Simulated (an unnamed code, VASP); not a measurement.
MgSe in VASP and in the unnamed code

```
Se Mg
1.0
     4.22147    0.00000    0.00000
    -2.11073    3.65590    0.00000
     0.00000    0.00000    6.81672
Se Mg
2 2
Direct
  0.33333 0.66667 0.37669
  0.66667 0.33333 0.87669
  0.33333 0.66667 0.99831
  0.66667 0.33333 0.49831
```

The cell comes from a database or a generator and needn't be the stable form of this composition.

Alike in both runs: task single point; functional PBE; k mesh 7 × 7 × 4; occupations fermi-dirac, width 0.05 eV; no spin polarisation.

|  | VASP | unnamed code |
| --- | --- | --- |
| version | VASP 6.6.1 | unnamed code |
| potentials or method | VASP PAW PBE potentials, release 64 (Se, Mg) | unnamed-code PAW |
| plane-wave cutoff (eV) | 520 | 420 |
| valence electrons in the cell | 16 | 52 |

```csv
,VASP,unnamed code,unnamed code less VASP
gap on the k mesh at the Fermi level (eV),2.66,2.67,+0.008
least direct gap on the mesh (eV),2.66,2.67,+0.008
pressure (GPa),1.1,1.1,+0.05
rms of the force components (eV/Å),0.006,0.006,+0.0004
```

Atom by atom the forces differ by 0.000 eV/Å (rms over components). The two sets of potentials don't hold the same shells in valence.

Caveats: odd divisions of the mesh miss points on the zone boundary, where band edges often lie, so the gap on the mesh can be too wide (unnamed code).

Run times:

|  | VASP | unnamed code |
| --- | --- | --- |
| wall time | not given | 2.7 s |
| run on | 1 core | 2 threads |
| processor | Intel Xeon Platinum 8375C (Ice Lake) | Arm Neoverse V2 |
| launch command | `mpirun -np 1 vasp_std > vasp.out` | `dft run input.yaml --threads 2 --pin off --max-ram 5120MiB --backend cpu --events-out ev --progress --plain --runs-dir out` |

Each time is that of a single run on a host shared with other jobs, which can slow it. A time includes anything else that the run computed. The unnamed code was a development build. These times show the scale of the cost.
